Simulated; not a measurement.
# From the elastic tensor of ZnNi at 8 GPa (stress–strain coefficients) to moduli and sound speeds

Computed with an electronic-structure code, DFT PBEsol, scalar-relativistic, plane waves, PAW. Cutoff 420 eV, 16×16×14 k-points (Γ-centred), Fermi-Dirac smearing of 0.15 eV. No spin polarisation.

It takes space group P4/mmm (No. 123, tetragonal). Conventional cell: a = 2.628 Å, b = 2.628 Å, c = 3.187 Å, α = 90.00°, β = 90.00°, γ = 90.00°. Zn (site symmetry 4/mmm) is surrounded by 8 Ni at 2.45 Å and 4 Zn at 2.63 Å. Ni (site symmetry 4/mmm) has 8 Zn at 2.45 Å and 4 Ni at 2.63 Å as nearest neighbours.

In a metal, frequencies and elastic constants depend on the k mesh and the smearing, soft modes and shear constants most. Spin polarisation was left out, and a magnetic state may lie lower. Other phases may be more stable at this pressure.

Relaxed-ion constants (GPa, on the Cartesian axes of the calculation):
C11 = 304.4, C12 = 128.6, C13 = 196.2, C22 = 304.4, C23 = 196.2, C33 = 232.5, C44 = 141.9, C55 = 141.9, C66 = 84.9 GPa; the others vanish.

Density 9.359 g/cm³; 2 atoms in 22.01 Å³.

The values that follow are for a polycrystal of randomly turned grains, by Hill's mean where one number stands. In a crystal this anisotropic the Voigt and Reuss bounds lie far apart, so Hill's mean and the sound speeds and Debye temperature from it are rough.

With S = C⁻¹: B_V = (C11+C22+C33+2(C12+C13+C23))/9, G_V = (C11+C22+C33−C12−C13−C23+3(C44+C55+C66))/15, 1/B_R = S11+S22+S33+2(S12+S13+S23), 15/G_R = 4(S11+S22+S33−S12−S13−S23)+3(S44+S55+S66); Hill is their mean. Then v_l = √((B+4G/3)/ρ), v_t = √(G/ρ), v_m = [(2/v_t³+1/v_l³)/3]^(−1/3) and Θ = (ħ/k_B)·v_m·(6π²n/V)^(1/3) for n atoms in the volume V; E = 9BG/(3B+G), ν = (3B−2G)/(2(3B+G)) and A^U = 5G_V/G_R + B_V/B_R − 6.

```
Bulk modulus, Voigt / Reuss / Hill          : 209.2 / 209.2 / 209.2 GPa
Shear modulus, Voigt / Reuss / Hill         : 95.1 / 55.4 / 75.3 GPa
Young's modulus                             : 202 GPa
Poisson ratio                               : 0.339
Pugh ratio B/G                              : 2.78
Universal anisotropy index                  : 3.58
Longitudinal and transverse sound speeds    : 5751 and 2836 m/s
Debye temperature from the mean sound speed : 426 K
```

Cost: 1 run of about 3.8 core-minutes, on Arm Neoverse V2 (shared hosts).